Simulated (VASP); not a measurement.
The system is CsAu.

```xyz
2
Lattice="4.2580 0.0000 0.0000 0.0000 4.2580 0.0000 0.0000 0.0000 4.2580" Properties=species:S:1:pos:R:3 pbc="T T T"
Au    0.0000    0.0000    0.0000
Cs    2.1290    2.1290    2.1290
```

Base run:

* Program: VASP 6.6.1
* Functional: HSE06
* Potentials or basis: VASP PAW PBE potentials, release 64 (Au, Cs_sv)
* Cutoff: 520 eV
* k mesh: 4 × 4 × 4
* Occupations: gaussian, width 0.02 eV
* Spin: no spin polarisation

Its results: band gap on the k mesh 1.15 eV, indirect (least direct gap 1.78 eV); pressure 1.1 GPa.

Problem. The run is repeated on the same cell with these changes: functional from HSE06 to PBE0. What comes out?

Solution. Band gap on the k mesh 1.74 eV, indirect (least direct gap 2.37 eV); pressure 1.0 GPa.

Caveats: the PAW data sets were made with another functional, which shifts forces and pressure a little; spin-orbit coupling is left out, which moves the levels of the heavy elements.

Wall-clock times with 2 atoms in the input: PBE0 band structure, 4.8 min; HSE06 band structure, 5.1 min. They ran on 4 MPI ranks of Intel Xeon 6975P-C (Granite Rapids). Launch command: `mpirun -np 4 vasp_std > vasp.out`. This isn't a like-for-like benchmark. The hosts were shared with other jobs.
